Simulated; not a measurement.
## Point defect: Hf on a Ti site in TiAl

These are results of DFT PBE, scalar-relativistic, plane waves, PAW, not measurements. Settings: 420 eV cutoff, 5×5×5 k-mesh, Gaussian smearing of 0.10 eV, no spin polarisation.

Host crystal, relaxed:

```yaml
crystal:
  lattice:
    - [2.82164, 0.00000, 0.00000]
    - [0.00000, 2.82164, 0.00000]
    - [0.00000, 0.00000, 4.07827]
  atoms:
    - { symbol: Ti, position: [0.50000, 0.50000, 0.50000] }
    - { symbol: Al, position: [0.00000, 0.00000, 0.00000] }
```

Supercell of 16 atoms, rows in host cell vectors: 0 -2 1; -2 0 -1; 2 0 -1. Atoms relax at the host's cell, keeping the symmetry that the supercell leaves at the site. The cell is small, so energies carry finite-size errors of tenths of an eV. The host is a metal. Atoms are taken from and returned to the elements' standard states.

Spin-orbit coupling is left out, which matters for the bands and energies of heavy elements.

Defect: Hf on a Ti site at (0.500, 0.500, 0.500) of the host cell.

Q: What is the formation energy of the neutral defect?

A: 0.25 eV.

Q: Does the neutral defect carry a moment, and how do its surroundings relax?

A: The neutral run had no spin polarisation, so a moment wasn't tested. The nearest neighbours before are 4 Ti at 2.82 Å, 8 Al at 2.85 Å; after relaxation the atoms near the site are 4 Ti at 2.86 Å, 8 Al at 2.88 Å; the largest move is 0.03 Å.

Cost: 5 of the runs behind this needed 1.9 to 62 s of wall time each (median 15 s), on 1 to 4 threads of Intel Xeon at 2.5 GHz (Skylake/Cascade Lake), where recorded. Among them: PBE single point, 15 s on 4 threads; PBE relaxation, 62 s on 4 threads. The times give a sense of scale, and aren't a controlled comparison. Some machines were shared with other jobs. The program was a development build.
